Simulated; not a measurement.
Input file of a DFT run on TaP with the program:

```yaml
crystal:
  lattice:
    - [-1.6880065813, 1.6880065813, 5.7915106335]
    - [1.6880065813, -1.6880065813, 5.7915106335]
    - [1.6880065813, 1.6880065813, -5.7915106335]
  atoms:
    - { symbol: P, position: [0.9164024523, 0.4164024523, 0.5] }
    - { symbol: P, position: [0.1664024523, 0.1664024523, 0.0] }
    - { symbol: Ta, position: [0.4995995377, 0.9995995377, 0.5] }
    - { symbol: Ta, position: [0.7495995377, 0.7495995377, 0.0] }
basis:
  ecutwfc: 420
  ecutrho_ratio: 4
kpoints:
  mp_grid: { grid: [14, 14, 14] }
hamiltonian:
  xc: pbe
scf:
  occupations: { method: gaussian, width: 0.05 }
output:
  forces: true
  stress: true
  eigenvalues: true
  populations: true
  write_density: true
  write_potential: true
  elf: true
  volumetric_format: npy
magnetization:
  noncollinear: true
  spin_orbit: true
relax:
  f_tol: 0.01
  max_steps: 40
  cell: { stress_tol: 0.1, fix: [volume] }
```

Launched as:
```sh
dft run input.yaml --threads 4 --pin off --max-ram 7168MiB --backend cpu --events-out ev --progress --plain --runs-dir out
```

The chain of runs began from a structure of the Materials Project database, expanded in volume; all values here are this work's own. Such entries can be computed or ordered models and not known phases.

Question: Before reading the output: what should come out?

Answer: Energy lowered by 0.1 meV/atom, pressure -7.3 GPa, gap on the mesh zero (metallic) (PBE+SOC).

Output, machine lines left out:

```
Pseudopotentials: kind: paw_fr
Pseudopotential: P, paw_fr, valence charge 5, recommended cutoff 420 eV (normal), P.paw#standard-fr
Pseudopotential: Ta, paw_fr, valence charge 13, recommended cutoff 420 eV (normal), Ta.paw#standard-fr
Crystal: 4 atoms, lattice volume = 66.009 Å³
Basis set: ecut = 420 eV, 1295 PW (Γ), FFT grids on a1−a2, a2, a1+a3, exchange–correlation on 64×90×48 points (8 copies of the dense FFT grid, shifted against one another)
Bands: 44, of which v1, the nominal top of the filled ones, is band 36 counted from 1 (35 counted from 0)
Symmetry: 8 space group operations + 8 with time reversal
Magnetic group: BNS 109.240 (UNI 900), of the structure as read, at distance tolerance 4.0e-5 Å
k-points: 244 of 2744 (time reversal used)
Projection manifold: j_resolved (fully-relativistic pseudo-atomic orbitals)
Initial density: superposition of atomic densities (chi_scale 0.1, normalization cell, long waves kept (reshape's long-wave potential 0.00 eV rms))
Initial wavefunctions: pseudopotential atomic-orbital guess
Functional: x = pbe(κ = 0.804, μ = 0.21951), c = pbe(β = 0.06672)
```

SCF trace (energy estimate counted from the last row; the run made several SCF loops, for ionic steps, more bands or searches for a lower state, numbered loop.iteration):
| iteration | ΔE (eV) | density residual (eV) | M (μB) |
| --- | --- | --- | --- |
| 1.1 | -0.083 | 5.61e-1 | 0.00e0 |
| 1.2 | -0.027 | 2.92e-1 | 0.00e0 |
| 1.3 | -4.8e-04 | 1.11e-2 | 0.00e0 |
| 1.4 | 2.7e-04 | 5.71e-4 | 0.00e0 |
| 1.5 | 2.0e-04 | 3.45e-5 | 0.00e0 |
| 1.6 | 2.2e-04 | 1.34e-6 | 0.00e0 |
| 1.7 | 2.2e-04 | 1.84e-8 | 0.00e0 |
| 2.1 | 2.8e-04 | 3.05e-4 | 0.00e0 |
| 2.2 | 3.2e-04 | 1.77e-4 | 0.00e0 |
| 2.3 | 3.8e-04 | 2.06e-6 | 0.00e0 |
| 2.4 | 3.8e-04 | 1.46e-7 | 0.00e0 |
| 3.1 | -5.3e-05 | 8.98e-5 | 0.00e0 |
| 3.2 | -4.1e-05 | 5.14e-5 | 0.00e0 |
| 3.3 | -2.5e-05 | 6.40e-7 | 0.00e0 |
| 3.4 | 0.000 | 4.57e-8 | 0.00e0 |
| 3.5 | 0.000 | 7.33e-10 | 0.00e0 |
| 3.6 | 0.000 | 3.36e-11 | 0.00e0 |
| 4.1 | -2.3e-05 | 7.80e-10 | 0.00e0 |
| 4.2 | 0.000 | 3.52e-10 | 0.00e0 |
| 4.3 | 0.000 | 4.15e-11 | 0.00e0 |

```
SCF converged after 3 iterations
Magnetization: |M| = 0.0000 μB,  M = (+0.0000, +0.0000, +0.0000) μB
Absolute magnetization: 0.0000 μB (∫|m|)
  site 0: m = (+0.0000, +0.0000, +0.0000) μB, |m| = 0.0000 μB  (R = 1.06 Å)
  site 1: m = (+0.0000, +0.0000, +0.0000) μB, |m| = 0.0000 μB  (R = 1.06 Å)
  site 2: m = (+0.0000, +0.0000, +0.0000) μB, |m| = 0.0000 μB  (R = 1.06 Å)
  site 3: m = (+0.0000, +0.0000, +0.0000) μB, |m| = 0.0000 μB  (R = 1.06 Å)
Free energy (F): -21424.775628 eV
E sigma→0 (E₀):  -21424.775406 eV
Entropy (-TS):   -0.000445 eV (-0.111 meV/atom)
Fermi energy:    15.245142 eV
--- Per-component energies (eV) ---
  E_band       = -245.076020
  E_kinetic    = 873.906788
  E_local      = -1463.275319  (includes V_loc(G=0)·N_el)
  E_nonlocal   = 88.438460
  E_hartree    = 514.258382
  E_xc         = -561.449335
  E_vxc        = -532.207052  (∫ρ·V_xc dr)
  E_paw        = -17970.740106  (= ΣΔE_a)
  E_vpaw       = -240.455876  (= ΣTr[D̂ρ^β])
  E_aug_tail   = 0.000310  (compensation charges beyond the density's cutoff)
  E_ewald      = -2905.914363
  E_smearing   = -0.000445  (= −TS)
--- Forces (eV/Å), atoms counted from 1 ---
  atom   1  P      0.00000000     0.00000000     0.00290091
  atom   2  P      0.00000000     0.00000000     0.00290091
  atom   3  Ta     0.00000000     0.00000000    -0.00290100
  atom   4  Ta     0.00000000     0.00000000    -0.00290100
--- Stress (GPa, compression-positive) ---
       -7.323788       0.000000       0.000000
        0.000000      -7.323788       0.000000
        0.000000       0.000000      -7.309802
  P = ⅓ Tr σ = -7.3191 GPa (-73.191 kbar)
--- Band table (eV; the first three rows and the last of 244) ---
  k-point 0: bands = ["-52.8305", "-52.8305", "-52.8184", "-52.8184", "-25.7442", "-25.7442", "-25.6911", "-25.6911", "-17.1549", "-17.1549", "-17.0061", "-17.0061", "-16.9651", "-16.9651", "-16.8908", "-16.8908", "1.7849", "1.7849", "4.3744", "4.3744", "8.3532", "8.3532", "11.9656", "11.9656", "12.6942", "12.6942", "12.7333", "12.7333", "12.8414", "12.8414", "13.2997", "13.2997", "13.5548", "13.5548", "13.6407", "13.6407", "16.2469", "16.2469", "17.1003", "17.1003", "17.6350", "17.6350", "18.2078", "18.2078"]
  k-point 1: bands = ["-52.8298", "-52.8298", "-52.8180", "-52.8180", "-25.7468", "-25.7450", "-25.6945", "-25.6944", "-17.1611", "-17.1475", "-17.0235", "-17.0095", "-16.9793", "-16.9721", "-16.9028", "-16.8892", "1.9275", "1.9297", "4.3923", "4.4732", "8.4075", "8.4614", "11.6955", "11.7216", "12.4836", "12.5336", "12.6404", "12.6442", "12.6733", "12.7302", "13.0013", "13.1590", "13.6365", "13.6650", "13.8068", "13.9428", "15.9326", "16.0387", "16.6283", "16.7811", "17.7622", "17.7993", "17.8140", "17.9248"]
  k-point 2: bands = ["-52.8278", "-52.8278", "-52.8169", "-52.8169", "-25.7524", "-25.7492", "-25.7041", "-25.7036", "-17.1675", "-17.1387", "-17.0581", "-17.0329", "-17.0128", "-16.9952", "-16.9221", "-16.8983", "2.3344", "2.3425", "4.5075", "4.6425", "8.6681", "8.7572", "11.0871", "11.1068", "11.8631", "11.9222", "12.0710", "12.0857", "12.1813", "12.2239", "13.1806", "13.2758", "14.0102", "14.0600", "14.2402", "14.3429", "15.4651", "15.6641", "15.8279", "16.0233", "17.4359", "17.5706", "18.1600", "18.1989"]
  k-point 243: bands = ["-52.8245", "-52.8245", "-52.8245", "-52.8245", "-25.7175", "-25.7175", "-25.7175", "-25.7175", "-17.0549", "-17.0549", "-17.0549", "-17.0549", "-16.9555", "-16.9555", "-16.9555", "-16.9555", "2.8118", "2.8118", "2.8118", "2.8118", "10.6885", "10.6885", "10.6885", "10.6885", "12.2974", "12.2974", "12.2974", "12.2974", "12.3641", "12.3641", "12.3641", "12.3641", "14.2324", "14.2324", "14.2324", "14.2324", "16.6305", "16.6305", "16.6305", "16.6305", "17.8119", "17.8119", "17.8119", "17.8119"]
--- Relaxed structure (3 steps of the walk, 2 accepted, 1 SCFs on fresh bases) ---
  F+E_penalty+E_count = -21424.77562806 eV   max|allowed force component| = 2.901e-3 eV/Å   (the final SCF, on the basis selected at the relaxed cell)
  cell:  # Å, volume = 66.0085 Å³
    - [-1.68634, 1.68634, 5.80297]
    - [1.68634, -1.68634, 5.80297]
    - [1.68634, 1.68634, -5.80297]
  atoms:
    - { symbol: P, position: [0.91632, 0.41632, 0.5] }
    - { symbol: P, position: [0.16632, 0.16632, 0.00000] }
    - { symbol: Ta, position: [0.49968, 0.99968, 0.50000] }
    - { symbol: Ta, position: [0.74968, 0.74968, 0.00000] }
--- Löwdin populations: 4 sites ---
  site symbol       q [e]
     0      P      5.1257
     1      P      5.1257
     2     Ta     12.7091
     3     Ta     12.7091
```

It ran for 4 min on 4 threads of Arm Neoverse V1, with other jobs on the host, peak memory 1.5 GiB.

Absolute energies hang on the potentials; compare differences alone.
